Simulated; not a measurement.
**YS: the effect of functional**

Crystal: YS.

```
Y S
1.0
     0.00000    2.74365    2.74365
     2.74365    0.00000    2.74365
     2.74365    2.74365    0.00000
Y S
1 1
Direct
  0.50000 0.50000 0.50000
  0.00000 0.00000 0.00000
```

Alike in all runs:

* Program: an electronic-structure code
* Task: projected density of states
* Potentials or basis: built-in PAW
* k mesh: 5 × 5 × 5
* Occupations: fermi-dirac, width 0.05 eV
* Spin: no spin polarisation

```csv
functional,cutoff,pressure (GPa)
LDA,420 eV (not typed: the program's choice for these potentials),-3.9
PBEsol,420 eV (not typed: the program's choice for these potentials),-1.5
r2SCAN,500 eV (not typed: the program's choice for these potentials),?
HSE06,420 eV (not typed: the program's choice for these potentials),0.9
PBE0,420 eV (not typed: the program's choice for these potentials),0.8
r2SCAN0,500 eV (not typed: the program's choice for these potentials),1.2
```

What does the run with functional r2SCAN give?

Pressure 2.2 GPa.

Caveats: all runs use coarse meshes; the PAW data sets come from PBE, with cores solved anew for the run's functional, which leaves a small shift of forces and pressure; the density of states is complete only up to the lowest level of the last band computed; the thresholds are loose for stress (some runs).

Timing: 6 timed runs behind this (inputs of 2 atoms) took 1 to 20 s of wall time each (median 7.3 s), on 2 threads of Arm Neoverse V1. Launch command: `dft run input.yaml --threads 2 --pin off --max-ram 5632MiB --backend cpu --events-out ev --progress --plain --runs-dir out`. The hosts were shared, so the times are rough. The program was a development build.
